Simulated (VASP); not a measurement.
Crystal: NdCd2.

```xyz
3
Lattice="5.5239 0.0000 0.0000 -2.7619 4.7838 0.0000 0.0000 0.0000 3.4202" Properties=species:S:1:pos:R:3 pbc="T T T"
Nd    0.0000    0.0000    0.0000
Cd    2.7619    1.5946    0.1659
Cd    0.0000    3.1892    3.2544
```

The cell comes from a database or a generator and needn't be the stable form of this composition.

- Program: VASP 6.6.1
- Task: single point
- Functional: PBE
- Potentials or basis: VASP PAW PBE potentials, release 64 (Nd, Cd)
- Cutoff: 520 eV
- k mesh: 6 × 6 × 8
- Occupations: fermi-dirac, width 0.05 eV
- Spin: collinear spin, ferromagnetic start
- Starting moments: [3.0, 0.0, 0.0] μB

On this cell: pressure 0.1 GPa; largest force 0.049 eV/Å; net moment 4.05 μB per cell; site moments Nd +3.39; Cd +0.00 μB; band gap on the k mesh none (metal or under the smearing width).

The same run follows on a disturbed copy (atoms moved at random, drawn with an rms of 0.05 Å):

```
Nd Cd
1.0
     5.52389    0.00000    0.00000
    -2.76195    4.78383    0.00000
     0.00000    0.00000    3.42024
Nd Cd
1 2
Direct
  0.99864 0.00169 0.01234
  0.67596 0.34030 0.05889
  0.33668 0.66924 0.95701
```

**Question.** What changes?

**Answer.** The energy (extrapolated to zero smearing) moves by +1.2 meV/atom; pressure 0.1 GPa; largest force 0.196 eV/Å; net moment 4.05 μB per cell; site moments Nd +3.39; Cd +0.00 μB; band gap on the k mesh none (metal or under the smearing width).

Forces in eV/Å, atoms in the order of the input:
```
Nd   0.178  0.078  0.024
Cd  -0.138 -0.088  0.040
Cd  -0.041  0.010 -0.065
```

Stress tensor (GPa, compression positive):
```
 0.74 -0.15 -0.02
-0.15  1.04 -0.02
-0.02 -0.02 -1.37
```

Caveats: the magnetic or orbital state may not be the lowest; spin-orbit coupling is left out, which moves the levels of the heavy elements; without U or exact exchange the f levels are misplaced, which can close gaps and shift moments and volumes.

Cost: of two timed runs behind this (PBE single point; inputs of 3 atoms), the shorter took 4.5 min of wall time and the longer 26 min, on one MPI rank of Intel Xeon 6975P-C (Granite Rapids). Launch command: `mpirun -np 1 vasp_std > vasp.out`. The hosts were shared with other jobs.
